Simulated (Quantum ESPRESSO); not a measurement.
## InTe: band structure with PBEsol

InTe:

```
Te In
1.0
     0.00000    3.08000    3.08000
     3.08000    0.00000    3.08000
     3.08000    3.08000    0.00000
Te In
1 1
Direct
  0.50000 0.50000 0.50000
  0.00000 0.00000 0.00000
```

```
Program             : Quantum ESPRESSO 7.5
Task                : band structure
Functional          : PBEsol
Potentials or basis : SG15 PBE 1.2
Cutoff              : 952 eV
Density cutoff      : 3810 eV
k mesh              : 8 × 8 × 8
Occupations         : fermi-dirac, width 0.05 eV
Spin                : no spin polarisation
Mixing beta         : 0.5
Most SCF iterations : 120
SCF threshold       : 4e-10 Ry
```

```
Pressure               : 0.2 GPa
Band gap on the k mesh : none (metal or under the smearing width)
```

Levels at the corners of the path, in eV from the Fermi level:
| point | band 13 | band 14 | band 15 | band 16 | band 17 | band 18 |
| --- | --- | --- | --- | --- | --- | --- |
| Γ | -1.72 | -1.72 | -1.72 | 5.24 | 5.24 | 5.24 |
| X | -4.12 | -3.38 | -3.38 | 2.60 | 6.83 | 6.83 |
| W | -4.56 | -4.56 | 0.24 | 2.46 | 5.18 | 5.18 |
| K | -4.95 | -2.85 | -1.54 | 3.89 | 4.66 | 5.72 |
| Γ | -1.72 | -1.72 | -1.72 | 5.24 | 5.24 | 5.24 |
| L | -1.47 | -1.47 | 0.97 | 1.83 | 1.83 | 2.04 |
| U | -4.95 | -2.85 | -1.54 | 3.89 | 4.66 | 5.72 |
| W | -4.56 | -4.56 | 0.24 | 2.46 | 5.18 | 5.18 |
| L | -1.47 | -1.47 | 0.97 | 1.83 | 1.83 | 2.04 |
| K | -4.95 | -2.85 | -1.54 | 3.89 | 4.66 | 5.72 |
| U | -4.95 | -2.85 | -1.54 | 3.89 | 4.66 | 5.72 |
| X | -4.12 | -3.38 | -3.38 | 2.60 | 6.83 | 6.83 |

Wall time 82 s on 1 thread of AMD EPYC 7B13 (Zen 3), with other jobs on the host, peak memory 0.1 GiB.

Caveat: the potentials were made for another functional, which shifts forces and pressure; spin-orbit coupling is left out, which moves the levels of the heavy elements.
